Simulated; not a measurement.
PtS:

```xyz
4
Lattice="3.4945 0.0000 0.0000 0.0000 3.4945 0.0000 0.0000 0.0000 6.1163" Properties=species:S:1:pos:R:3 pbc="T T T"
Pt    0.0000    1.7472    0.0000
Pt    1.7472    0.0000    3.0581
S     0.0000    0.0000    1.5291
S     0.0000    0.0000    4.5872
```

The cell comes from a database or a generator and needn't be the stable form of this composition.

```yaml
Program: an electronic-structure code
Task: single point
Functional: PBE
Potentials_or_basis: built-in PAW
Cutoff: "420 eV (not typed: the program's choice for these potentials)"
k_mesh: 8 × 8 × 5
Occupations: fermi-dirac, width 0.05 eV
Spin: no spin polarisation
```

On this cell: pressure 2.6 GPa; largest force under 0.003 eV/Å; band gap on the k mesh 0.46 eV, direct.

The same run follows on a disturbed copy (atoms moved at random, drawn with an rms of 0.05 Å):

```
Pt S
1.0
     3.49446    0.00000    0.00000
     0.00000    3.49446    0.00000
     0.00000    0.00000    6.11629
Pt S
2 2
Direct
  0.03214 0.51494 0.00349
  0.49434 0.00818 0.50058
  0.00116 0.98373 0.25255
  0.98112 0.99558 0.75215
```

Problem. What does the disturbed cell give?

Solution. The energy moves by +50.7 meV/atom; pressure 3.1 GPa; largest force 2.119 eV/Å; band gap on the k mesh 0.45 eV, direct.

Forces on the atoms (eV/Å):
```
Pt  -1.004 -1.847 -0.270
Pt  -0.573 -0.679  0.166
S    0.380  1.518  0.092
S    1.196  1.008  0.012
```

Stress tensor (GPa, compression positive):
```
 2.63 -0.46  2.30
-0.46  3.20  1.48
 2.30  1.48  3.40
```

Caveats: odd divisions of the mesh miss points on the zone boundary, where band edges often lie, so the gap on the mesh can be too wide; spin-orbit coupling is left out, which moves the levels of the heavy elements.

A k mesh can miss the band edges.

Time and hardware: of two timed runs behind this (PBE single point; inputs of 4 atoms), the shorter took 3.1 s of wall time and the longer 15 s, on 2 threads of Arm Neoverse V1. Launch command: `dft run input.yaml --threads 2 --pin off --max-ram 5120MiB --backend cpu --events-out ev --progress --plain --runs-dir out`. The hosts were shared, so the times are rough. The program was a development build.
